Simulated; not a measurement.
A 4-atom cell of BeTe (P6_3mc) from a materials database, relaxed with r2SCAN in a PAW code: it is hexagonal, P6_3mc (No. 186); a = 3.987 Å, c = 6.581 Å in the conventional setting, 22.65 Å³ an atom. Be has 4 Te at 2.45–2.46 Å; Te has 4 Be at 2.45–2.46 Å. The primitive cell holds 4 atoms in 90.59 Å³. No magnetic order and no zero-point or thermal motion.

Computed values: PBE gives a gap of 2.24 eV and PBE0 (25 % exact exchange) 3.58 eV; one over PBE's mean ε∞ is 0.136. HSE06+SOC (6×6×2) gives a least gap of 2.59 eV and a least direct gap of 3.21 eV.

(1) What is the density?

(2) Taking the gap as linear in the share of unscreened exchange, estimate the gap of the hybrid whose share is 1/ε∞.

(3) At what wavelength does absorption set in by HSE06+SOC, excitons left aside?

## Answers

(1) The cell holds 2 Be, 2 Te: M = 2×9.012 + 2×127.600 = 273.22 u in V = 90.59 Å³. ρ = 1.66054 × M/V = 1.66054 × 273.22/90.59 = 5.008 g/cm³, for the static r2SCAN lattice.

(2) The slope is (3.58 − 2.24)/0.25 = 5.36 eV per unit share, so E_g ≈ 2.24 + 5.36 × 0.136 = 2.97 eV. The run with that share gives 2.96 eV (6×6×4 mesh), -0.01 eV from the straight line.

(3) λ = 1239.84 eV nm/E: 479 nm for the least gap, where it needs phonons and is weak, and 386 nm for direct transitions.

Only the levels marked +SOC include spin-orbit coupling.

The meshes of the hybrids are coarse, so their gaps aren't converged to the digits shown.

Run times: 8 timed runs behind this (inputs of 4 atoms) took 6.2 s to 11 min of wall time each (median 48 s), on 2 threads of Arm Neoverse V1. Of these: PBE relaxation, 6.2 s; PBE band structure, 10 s; r2SCAN relaxation, 18 s; PBE0 single point, 2.6 min. The times give a sense of scale, and aren't a controlled comparison. The hosts were shared with other jobs. The program was a development build.
